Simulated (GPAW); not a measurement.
W:

```
CELL_PARAMETERS angstrom
-1.58234 1.58234 1.58234
1.58234 -1.58234 1.58234
1.58234 1.58234 -1.58234
ATOMIC_POSITIONS crystal
W 0.00000 0.00000 0.00000
```

| Quantity | Value |
| --- | --- |
| Program | GPAW 26.7.0 |
| Task | relaxation of cell and atoms |
| Functional | BLYP |
| Potentials or basis | PAW data sets generated in the run's folder for this functional |
| Cutoff | 600 eV |
| Basis | pw |
| k mesh | 12 × 12 × 12 |
| Occupations | fermi-dirac, width 0.05 eV |
| Spin | no spin polarisation |

At the start: pressure 14.3 GPa; volume 15.85 Å³/atom.

Q: How do energy, volume and symmetry change on relaxing?

A: Over 3 steps the energy falls by 32.9 meV/atom and the volume is 16.63 Å³/atom (+4.9 %); space group Im-3m (No. 229, to 0.05 Å).

Step by step:
```
step  energy change (eV)  largest force (eV/Å)  pressure (GPa)  volume (Å³)
   1              0.0000                0.0000           14.30        15.85
   2             -0.0305                0.0000           -3.49        16.84
   3             -0.0329                0.0000           -0.18        16.63
```

Final structure:
```
W
1.0
    -1.60794    1.60794    1.60794
     1.60794   -1.60794    1.60794
     1.60794    1.60794   -1.60794
W
1
Direct
  0.00000 0.00000 0.00000
```

Caveat: the real-space grid changes only in steps as the cell moves.

The BLYP cell relaxation behind this needed 21 s on one thread of Arm Neoverse V2. The host was shared with other jobs.
